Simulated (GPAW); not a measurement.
# B2W (P1) in GPAW: single point with PBE

Aim: the single point of B2W with PBE.

Program: GPAW 26.7.0. These are calculated values, not measurements. Logs are shortened: lines on timing, memory, paths and dates and some standing lists are left out, and cuts for length are marked. The log counts tension as positive stress, the text compression.

## Step 1: The cell of the first run

The typed cell holds 3 atoms: a = 3.020 Å, b = 3.020 Å, c = 3.050 Å, α = 90.00°, β = 90.00°, γ = 120.00°.

## Step 2: Single point, PBE (atoms moved at random, drawn with an rms of 0.05 Å)

run.py

```python
from ase import Atoms
from ase.dft.bandgap import bandgap
from ase.io import write
from ase.units import GPa
from gpaw import GPAW, PW

atoms = Atoms(['W', 'B', 'B'],
              cell=[[3.02, 0.0, 0.0],
                    [-1.51, 2.6153967194, 0.0],
                    [0.0, 0.0, 3.05]],
              scaled_positions=[[0.000767, 0.002751, -0.005845],
                                [0.658018, 0.329038, 0.505652],
                                [0.339009, 0.684828, 0.494881]],
              pbc=True)

calc = GPAW(mode=PW(800),
            xc='PBE',
            kpts={'size': (10, 10, 9), 'gamma': True},
            occupations={'name': 'fermi-dirac', 'width': 0.05},
            nbands=21,
            convergence={'density': 1e-05, 'energy': 1e-05},
            maxiter=150,
            txt='gpaw.txt')
atoms.calc = calc
energy = atoms.get_potential_energy()
forces = atoms.get_forces()
stress = atoms.get_stress()
calc.write('gs.gpw')
write('result.traj', atoms)
print(f'Energy: {energy:.6f} eV')
print('Forces (eV/A):')
print(forces.round(4))
print('Stress (GPa):', (stress / GPa).round(3))
print('Fermi level:', round(calc.get_fermi_level(), 4), 'eV')
print(f'Gap: {bandgap(calc)[0]:.4f} eV, direct: {bandgap(calc, direct=True)[0]:.4f} eV')
```

Potentials or basis: GPAW PAW data sets (gpaw-data 1.2.1), pw.

Command:

```sh
$ OMP_NUM_THREADS=1 python run.py
```

gpaw.txt:

```text
__  _  _
 | _ |_)|_||  |
 |__||  | ||/\| - 26.7.0

Input parameters:
  mode=PW(ecut=800.0),
  convergence={'density': 1e-05, 'energy': 1e-05},
  kpts=MonkhorstPack(size=(10, 10, 9), gamma=True),
  maxiter=150,
  nbands=21,
  occupations=Occupations(name='fermi-dirac', width=0.05),
  xc=XC(name='PBE')

Diagonalizing LCAO Hamiltonian
Converting LCAO to pw mode

         B
            B

       W

Atoms  # Å, Bohr magnetons
|   | symbol |         x |        y |         z |    initial magnetic moments |
|---|--------|-----------|----------|-----------|-----------------------------|
| 0 |      W | -0.001838 | 0.007195 | -0.017827 | ( 0.0000,  0.0000,  0.0000) |
| 1 |      B |  1.490367 | 0.860565 |  1.542239 | ( 0.0000,  0.0000,  0.0000) |
| 2 |      B | -0.010283 | 1.791097 |  1.509387 | ( 0.0000,  0.0000,  0.0000) |

Unit cell  # Å
| periodic |         x |        y |        z |  lengths |     angles |
|----------|-----------|----------|----------|----------|------------|
|      yes |  3.020000 | 0.000000 | 0.000000 | 3.020000 |  90.000000 |
|      yes | -1.510000 | 2.615397 | 0.000000 | 3.020000 |  90.000000 |
|      yes |  0.000000 | 0.000000 | 3.050000 | 3.050000 | 120.000000 |

Number of symmetries: 1
Symmetry operations  # r_c * U_cc + t_c -> r_c
|   | kind |            matrix            |
|---|------|------------------------------|
| 0 |  E   |  1, 0, 0,  0, 1, 0,  0, 0, 1 |

BZ-sampling:
  Number of BZ points: 900
  Number of IBZ points: 452

  Monkhorst-Pack size: [10, 10, 9]
  Monkhorst-Pack shift: [0.05, 0.05, 0.0]

K-points  # in reciprocal-cell coordinates
|     |                                coordinates |     weight |
|-----|--------------------------------------------|------------|
|   0 | (  0.00000000,   0.00000000,   0.00000000) | 0.00111111 |
|   1 | (  0.00000000,   0.00000000,   0.11111111) | 0.00222222 |
|   2 | (  0.00000000,   0.00000000,   0.22222222) | 0.00222222 |
|   3 | (  0.00000000,   0.00000000,   0.33333333) | 0.00222222 |
|   4 | (  0.00000000,   0.00000000,   0.44444444) | 0.00222222 |
|   5 | (  0.00000000,   0.10000000,  -0.44444444) | 0.00222222 |
|   6 | (  0.00000000,   0.10000000,  -0.33333333) | 0.00222222 |
|   7 | (  0.00000000,   0.10000000,  -0.22222222) | 0.00222222 |
|   8 | (  0.00000000,   0.10000000,  -0.11111111) | 0.00222222 |
|   9 | (  0.00000000,   0.10000000,   0.00000000) | 0.00222222 |
| ... |                                            |            |
| 451 | (  0.50000000,   0.50000000,   0.44444444) | 0.00222222 |

Plane wave coefficients: 1250
Cutoff: 800.0 eV

Spin-components: 1 (collinear spins)
Bands:           21
Projectors:      16
Spin-degeneracy: 2
Datatype:        complex128

Density:
  Valence electrons: 20.0
  Components: 1
  Grid points: [20 20 20]
  Charge: 0.0  # |e|

Potential:
  Grid points: [20 20 20]

species:
  W:
    name:    Tungsten
    Z:       74.0
    valence: 14
    core:    60
    charge:  0.0  # [|e|]
    compensation charges:
      type: gauss
      rc: 0.40  # [Å]
      lmax: 2
    cutoffs:
      filter: 2.36  # [Å]
      core: 3.02  # [Å]
    projectors
    | kind |    occ | energy [eV] | rcut [Å] |
    |------|--------|-------------|----------|
    |   5s |  2.000 |     -78.830 |    1.344 |
    |   6s |  2.000 |      -5.697 |    1.344 |
    |   5p |  6.000 |     -43.233 |    1.355 |
    |   6p |  0.000 |      -1.367 |    1.355 |
    |   5d |  4.000 |      -4.494 |    1.228 |
    |    d |        |      22.717 |    1.228 |

    Using partial waves for W as LCAO basis

  B:
    name:    Boron
    Z:       5.0
    valence: 3
    core:    2
    charge:  0.0  # [|e|]
    compensation charges:
      type: gauss
      rc: 0.20  # [Å]
      lmax: 2
    cutoffs:
      filter: 1.14  # [Å]
      core: 1.38  # [Å]
    projectors
    | kind |    occ | energy [eV] | rcut [Å] |
    |------|--------|-------------|----------|
    |   2s |  2.000 |      -9.443 |    0.635 |
    |   2p |  1.000 |      -3.606 |    0.635 |
    |    s |        |      17.768 |    0.635 |
    |    p |        |      23.605 |    0.635 |
    |    d |        |       0.000 |    0.635 |

    Using partial waves for B as LCAO basis

Reference energy: -440110.650790  # eV

eigensolver:
  PPCG
  Converge bands: occupied
  niter=2

density mixing:
  MSR1-Mixer
  Pratt-step length: 0.05
  Maximum mixing coefficient: 0.75
  Old densities: 10
  SVD Regularization: 0.005
  Good broyden scale: 1.0
  Trust region scale: 1.0
  Backstep threshold: 4.0
  History deletion threshold: 6.0
  Fourier metric: weight=20.0, sigma=0.015

occupation numbers:
  Fermi-Dirac:
    width: 0.0500  # eV

poisson solver:
  ecut: 6400.0  # eV

xc functional:
[... 9 lines left out ...]
|iter     | |      energy | eigst |  dens |
|---------|-|-------------|-------|-------|
|iter:   1| |  -26.553153 | +0.21 |       |
|iter:   2| |  -26.053415 | -2.50 | -0.94 |
|iter:   3| |  -24.849823 | -1.49 | -1.01 |
|iter:   4| |  -24.868689 | -3.43 | -1.84 |
|iter:   5| |  -24.880614 | -3.64 | -2.09 |
|iter:   6| |  -24.880832 | -5.42 | -3.04 |
|iter:   7| |  -24.880854 | -6.39 | -3.56 |
|iter:   8| |  -24.880855c| -8.11c| -4.45 |
|iter:   9| |  -24.880855c| -8.34c| -5.01c|

Converged in 9 steps
Energy contributions relative to reference atoms: (reference = -440110.650790)

Energy contributions:
  Kinetic:          41.218199
  Coulomb:         -34.259248
  Zero:              0.003292
  External:          0.000000
  Xc:              -31.837773
  Entropy:          -0.010649
  Spinorbit:         0.000000
  ----------------------------
  Free energy:     -24.886179
  Extrapolated:    -24.880855

dipole moment: (-5.663199, -9.547523, 11.080078)  # |e|*Ang

Fermi level: 17.172
Eigenvalues  # (at kpt = [0.000, 0.000, 0.000])
| band index |      eig [eV] | occ [0-2] |
|------------|---------------|-----------|
|          0 |       -57.776 |     2.000 |
|          1 |       -22.384 |     2.000 |
|          2 |       -22.140 |     2.000 |
|          3 |       -22.106 |     2.000 |
|          4 |         0.413 |     2.000 |
|          5 |        10.675 |     2.000 |
|          6 |        10.987 |     2.000 |
|          7 |        11.100 |     2.000 |
|          8 |        13.421 |     2.000 |
|          9 |        17.507 |     0.002 |
|         10 |        17.631 |     0.000 |
|         11 |        20.100 |     0.000 |
|         12 |        20.299 |     0.000 |
|         13 |        20.662 |     0.000 |
|         14 |        20.947 |     0.000 |
|         15 |        21.310 |     0.000 |
|         16 |        24.769 |     0.000 |
|        ... |               |           |
|         20 |        39.529 |     0.000 |

No gap
No difference between direct/indirect transitions

Forces  # eV/Ang
|        x |        y |        z |
|----------|----------|----------|
| -0.09982 |  0.03925 |  0.38743 |  # W    0
|  0.17668 |  0.95018 | -0.42686 |  # B    1
| -0.07686 | -0.98944 |  0.03944 |  # B    2

Stress tensor  # eV/Ang^3
|         x |         y |         z |
|-----------|-----------|-----------|
| -0.204184 | -0.000595 |  0.001053 |
| -0.000595 | -0.201782 |  0.000773 |
|  0.001053 |  0.000773 | -0.305531 |

# Writing to gs.gpw (mode='')
```

Run time: 78 s. Hardware: 1 thread of Intel Xeon 6975P-C (Granite Rapids), shared host; peak memory 0.46 GiB.

What came out:

* Free energy: -24.8862 eV
* Pressure: 38.0 GPa
* Largest force: 1.057 eV/Å
* Band gap on the k mesh: none (metal or under the smearing width)

Forces on the atoms (eV/Å):
```
W   -0.100  0.039  0.387
B    0.177  0.950 -0.427
B   -0.077 -0.989  0.039
```

Stress tensor (GPa, compression positive):
```
32.71  0.10 -0.17
 0.10 32.33 -0.12
-0.17 -0.12 48.95
```

Spin-orbit coupling is left out, which matters for the levels of W.
